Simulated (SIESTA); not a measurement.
**ZrO2 under changes of volume**

One of the cells (11.278 Å³/atom); the others are scaled copies at fixed shape and fractional positions:

```xyz
12
Lattice="5.2600 0.0000 0.0000 0.0000 5.0680 0.0000 0.0000 0.0000 5.0770" Properties=species:S:1:pos:R:3 pbc="T T T"
Zr    2.7878    3.7148    1.2692
Zr    2.4722    1.3532    3.8077
Zr    0.1578    1.3532    1.2692
Zr    5.1022    3.7148    3.8077
O     3.8345    2.3465    2.5385
O     1.4255    2.7215    0.0000
O     1.2045    2.7215    2.5385
O     4.0555    2.3465    0.0000
O     4.5289    4.7234    2.0003
O     0.7311    0.3446    4.5388
O     1.8989    0.3446    2.0003
O     3.3611    4.7234    4.5388
```

Measurements of this composition are mostly on another form, of space group No. 14.

```yaml
Program: SIESTA 5.4.2
Functional: PBEsol
Potentials_or_basis: PseudoDojo 0.4 standard (PBEsol files)
Basis: DZP (energy shift 0.003 Ry; two zetas on semicore shells)
Grid_cutoff: 800 Ry
Energy_shift: 0.003 Ry
k_mesh: 4 × 4 × 4
Occupations: fermi-dirac, width 0.05 eV
Spin: no spin polarisation
```

```csv
volume (Å³/atom),energy over the lowest point (meV/atom),pressure (GPa),gap on the mesh (eV),largest force (eV/Å)
10.602,?,?,?,?
10.827,31.13,16.0,3.76,0.415
11.053,12.93,9.9,3.68,0.335
11.278,2.83,4.5,3.61,0.266
11.504,0.00,-0.4,3.55,0.212
11.730,3.74,-4.8,3.48,0.210
11.955,13.40,-8.8,3.41,0.233
```

**Question.** What does the run at 10.602 Å³/atom give?

**Answer.** Energy over the lowest point 58.30 meV/atom; pressure 22.7 GPa; gap on the mesh 3.83 eV; largest force 0.503 eV/Å.

Worked out: A Birch-Murnaghan fit of order 3 (a polynomial in V^(-2/3)) to the other rows has its minimum at 11.48 Å³/atom with B0 = V·E''(V) = 239 GPa and B' = 4.2 at fixed shape and positions, which overstates the stiffness. It gives 58.16 meV/atom at 10.602 Å³/atom, against the run's 58.30, and -dE/dV = 22.6 GPa, against 22.7. A straight line through the other rows of the gap, of slope -3.47 eV per unit of ln V, extrapolates to 3.83 eV, against the run's 3.83.

Energies are extrapolated to zero smearing.

Caveats: the basis of atomic orbitals isn't converged, which shifts pressures, moduli and gaps.

A mesh can miss the band edges. Spin-orbit coupling on Zr is left out.

Cost: 6 of the runs behind this (PBEsol single point; inputs of 12 atoms) took 4.4 to 16 min of wall time each (median 14 min), on one thread of Arm Neoverse V1 or Intel Xeon at 2.5 GHz (Skylake/Cascade Lake). Launch command of the longest: `siesta < ZrO2.fdf > ZrO2.out 2>&1`. The hosts were shared with other jobs, which can slow a run.
